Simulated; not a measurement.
## Calculated ¹⁸¹Ta nuclear quadrupole resonance for Ta₂Be₁₇

Cell: a Materials Project structure (computed, not necessarily an observed phase), atoms as given.

Space group R-3m:H (No. 166); a = 7.3549, c = 10.7015 Å, γ = 120.00°.

```
site  Wyckoff  site symmetry       x       y       z
  Ta       6c             3m  0.0000  0.0000  0.8404
 Be3       6c             3m  0.0000  0.0000  0.5991
 Be5       9e           .2/m  0.1667  0.3333  0.3333
 Be8      18g             .2  0.0000  0.7043  0.5000
Be14      18h             .m  0.6610  0.8305  0.6779
```

One atom of each set is listed; the run and its k-mesh use a cell of 19 atoms with edges of 5.55, 5.55, 5.55 Å.

The numbers come from a DFT calculation (PBE, plane waves and PAW, scalar-relativistic, 420 eV cutoff, Γ-centred 6×6×6 k-points, Fermi–Dirac smearing 0.05 eV).

¹⁸¹Ta: I = 7/2, Q = 3170 mb (year-2017 value). Static lattice, zero field.

(1) At which frequencies do the ¹⁸¹Ta NQR lines lie?

## Answers

(1) For I = 7/2 and η = 0 the lines are |C_Q|/14 times 1, 2 and 3; η shifts the lowest up most.

| site | atoms | V_zz (10²¹ V/m²) | C_Q (MHz) | η | line frequencies (MHz) |
| --- | --- | --- | --- | --- | --- |
| Ta | 2 | 2.77 | 212 | 0.00 | 15.2, 30.3, 45.5 |

An axis of threefold or higher order runs through Ta, so V_zz lies along it and η is zero.

The run finds no gap above 0.1 eV (a metal, or nearly one), so the gradients can move by 10 % or more with the k-mesh. Without spin–orbit coupling the gradients at and beside Ta can be off by some per cent, at some sites by more. With these PAW files V_zz is typically within 2 to 3 % of all-electron values, but misses above 10 % occur on Ta.

Timing: a run of the calculation behind this (19 atoms in its input) took 23 s (wall time) on one thread of Arm Neoverse V2. Launch command: `dft run input.yaml --threads 1 --pin off --max-ram 2560MiB --backend cpu --events-out ev --progress --plain --runs-dir out`. The host was shared, so the time is rough. The program was a development build.
